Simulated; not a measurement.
Bi2Te3: stiffness from a series of strains

```
CELL_PARAMETERS angstrom
2.20850 1.27508 9.94667
-2.20850 1.27508 9.94667
0.00000 -2.55016 9.94667
ATOMIC_POSITIONS crystal
Bi 0.81200 0.81200 0.81200
Bi 0.40200 0.40200 0.40200
Te 0.61100 0.61100 0.61100
Te 0.20000 0.20000 0.20000
Te 0.00000 0.00000 0.00000
```

Atoms are numbered in the order listed.

The conventional cell has a = 4.417 Å, b = 4.417 Å, c = 29.840 Å, α = 90.00°, β = 90.00°, γ = 120.00°. Around Bi (atom 1) lie 3 Te at 3.03 Å and 3 Bi at 3.43 Å. Around Bi (atom 2) lie 3 Te at 3.27 Å and 3 Bi at 3.43 Å. Te (atom 3) is surrounded by 6 Te at 3.04 to 3.45 Å. Te (atom 4) has 3 Bi at 3.03 Å and 3 Te at 3.45 Å as nearest neighbours. Around Te (atom 5) lie 3 Te at 3.04 Å and 3 Bi at 3.27 Å.

The geometry is COD entry 9012858, unchecked; take it as a test cell.

Spin–orbit coupling is left out, though it moves levels of the heavy atoms by tenths of an eV or more.

These are results of DFT, LDA, all-electron LAPW, scalar-relativistic, not measurements.

Numerical set-up: a Γ-centred 8×8×8 k mesh, Fermi–Dirac smearing of 0.08 eV, basis error target 1 meV/atom, no spin polarisation.

The strain is applied along the Cartesian axes of the cell as listed (the other components stay zero). Fractional coordinates are held (clamped ions).

σ is the change of stress from the unstrained cell, whose pressure is -1.87 GPa (positive in compression); in σ tension is positive, so slopes are stress–strain coefficients at that pressure. In a metal the k mesh adds noise.

Only quantities that a quadratic follows smoothly over the whole series are listed; rougher ones are left out.

```
    εzz  σzz (GPa)  σxx (GPa)
-0.0300      -2.00      -1.32
-0.0100      -0.65      -0.41
 0.0000       0.00       0.00
 0.0100       0.62       0.38
 0.0200       1.22       0.73
 0.0300       1.79       1.06
```

**Question.** Fit the series and read off the stiffness at zero strain.

**Answer.** Least-squares fits y = p0 + p1 x + p2 x² to the rows give σzz (GPa): p1 = 63.2, p2 = -110; σxx (GPa): p1 = 39.6, p2 = -140. So C33 = 63 GPa and C13 = 40 GPa, for these axes.

**Question.** One run, at εzz = -0.0200, is withheld. Predict its row.

**Answer.** The fits give -1.31, -0.85; the run gave -1.32, -0.85.

Run times: 7 timed runs behind this (inputs of 5 atoms) took 75 s to 4.5 min of wall time each (median 3.2 min), on 2 threads of various Arm Neoverse and Intel Xeon processors. Launch command: `dft run input.yaml --threads 2 --pin off --max-ram 8192MiB --backend cpu --events-out ev --progress --plain --runs-dir out`. The hosts were shared, and the program was a development build.
